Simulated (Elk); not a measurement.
CaSe: Fourier components of the all-electron density

```yaml
crystal:
  lattice:
    - [0.00000, 3.30000, 3.30000]
    - [3.30000, 0.00000, 3.30000]
    - [3.30000, 3.30000, 0.00000]
  atoms:
    - { symbol: Ca, position: [0.00000, 0.00000, 0.00000] }
    - { symbol: Se, position: [0.25000, 0.25000, 0.25000] }
```

Atom numbers follow the list: Ca1, Se2.

The cell is the one relaxed in the Materials Project (mp-1008223), not relaxed further here; entries there can be hypothetical.

The calculation used DFT, PBE, all-electron APW+lo, Dirac cores, scalar-relativistic bands (Elk 11.2.3 with local patches).

Sampling and basis: a Γ-centred 7×7×7 k mesh, Fermi–Dirac smearing of 0.0136 eV, R·Kmax = 8 on the mean sphere radius, lmax = 10, no spin polarisation; local orbitals for empty d or f shells were added to the species files; no run of a second program bears this one out, and levels, gaps and moments can depend on Elk's basis and start.

|F| is in electrons for the cell listed above (2 atoms), for atoms at rest (no thermal factor, no anomalous dispersion); h k l refer to that cell's reciprocal vectors, one member of each set of equal d and |F|.

| h k l | count | d (Å) | sin θ/λ (1/Å) | F modulus (e) |
| --- | --- | --- | --- | --- |
| 1 1 1 | 8 | 3.8105 | 0.131 | 34.56 |
| 0 1 1 | 6 | 3.3000 | 0.152 | 13.50 |
| 1 2 1 | 12 | 2.3335 | 0.214 | 40.32 |
| 0 1 2 | 24 | 1.9900 | 0.251 | ? |
| 2 0 0 | 8 | 1.9053 | 0.262 | 11.74 |
| 2 2 0 | 6 | 1.6500 | 0.303 | ? |
| 3 1 1 | 24 | 1.5141 | 0.330 | 24.86 |
| 1 -1 -2 | 24 | 1.4758 | 0.339 | 11.17 |
| 2 3 3 | 24 | 1.3472 | 0.371 | 31.25 |
| 3 1 3 | 24 | 1.2702 | 0.394 | 22.64 |
| 0 0 3 | 8 | 1.2702 | 0.394 | 22.67 |
| 0 2 -2 | 12 | 1.1667 | 0.429 | 28.69 |
| 4 1 2 | 48 | 1.1156 | 0.448 | 20.97 |
| 1 -3 0 | 24 | 1.1000 | 0.455 | 9.99 |
| 3 3 0 | 6 | 1.1000 | 0.455 | 10.00 |
| 4 1 3 | 24 | 1.0436 | 0.479 | 26.68 |
| 4 1 0 | 24 | 1.0065 | 0.497 | 19.55 |
| 4 2 0 | 24 | 0.9950 | 0.503 | 9.34 |
| 4 0 0 | 8 | 0.9526 | 0.525 | ? |
| 0 3 4 | 24 | 0.9242 | 0.541 | 18.40 |

Question: Fill in the row 4 0 0.

Answer: |F| = 25.05 e.

Question: Fill in the row 2 2 0.

Answer: |F| = 34.72 e.

Question: Fill in the row 0 1 2.

Answer: |F| = 28.00 e.

Question: What is F(000)?

Answer: The number of electrons in the cell, 54.

The Elk run behind this (2 atoms in its input) took 91 s on one thread of Arm Neoverse V2. The command was `OMP_NUM_THREADS=1 elk`. The host was shared with other jobs, which can slow a run.
